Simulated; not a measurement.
Co3Mo: the effect of starting spin order

Co3Mo:

```xyz
8
Lattice="5.1245 0.0000 0.0000 -2.5623 4.4379 0.0000 0.0000 0.0000 4.1125" Properties=species:S:1:pos:R:3 pbc="T T T"
Mo    2.5623    1.4793    3.0844
Mo    0.0000    2.9586    1.0281
Co    1.3116    3.7159    3.0844
Co    3.8739    0.7221    1.0281
Co    0.0000    1.4441    3.0844
Co    1.2506    0.7221    1.0281
Co   -1.3116    3.7159    3.0844
Co    2.5622    2.9938    1.0281
```

Alike in all runs:

- Program: an electronic-structure code
- Task: single point
- Functional: PBEsol
- Potentials or basis: built-in PAW
- Cutoff: 420 eV (not typed: the program's choice for these potentials)
- k mesh: 6 × 6 × 7
- Occupations: fermi-dirac, width 0.05 eV

Q: One run gave: energy over the lowest run 5.9 meV/atom; final net moment 0.00 μB; final largest site moment 0.00 μB. Which starting spin order did it use?
A. ferromagnetic start, larger moments
B. random
C. ferri
D. fm
E. spin off

A: E.

| starting spin order | spin | starting moments | energy over the lowest run (meV/atom) | final net moment (μB) | final largest site moment (μB) |
| --- | --- | --- | --- | --- | --- |
| spin off | no spin polarisation | - | 5.9 | 0.00 | 0.00 |
| fm | collinear spin, ferromagnetic start | [1.0, 1.0, 2.0, 2.0, 2.0, 2.0, 2.0, 2.0] μB | 0.0 | 1.87 | 0.40 |
| afm | collinear spin, antiferromagnetic start | [1.0, -1.0, 2.0, -2.0, 2.0, -2.0, 2.0, -2.0] μB | 0.0 | -1.87 | 0.40 |
| ferri | collinear spin, ferrimagnetic start | [1.0, -0.5, 2.0, -1.0, 2.0, -1.0, 2.0, -1.0] μB | 0.0 | 1.87 | 0.40 |
| random | collinear spin, random start | [0.89, -0.16, -1.52, 1.65, -0.71, -1.34, -1.8, -1.12] μB | 0.0 | -1.87 | 0.40 |
| ferromagnetic start, larger moments | collinear spin, ferromagnetic start | [2.5, 2.5, 3.5, 3.5, 3.5, 3.5, 3.5, 3.5] μB | 0.0 | 1.87 | 0.40 |

Caveats: the starting moments weren't kept (some runs).

Cost: 6 timed runs behind this (PBEsol single point; inputs of 8 atoms) took 4 s to 1.8 min of wall time each (median 27 s), on 4 threads of Arm Neoverse V2. Launch command: `dft run input.yaml --threads 4 --pin off --max-ram 11264MiB --backend cpu --events-out ev --progress --plain --runs-dir out`. The hosts were shared, and the program was a development build.
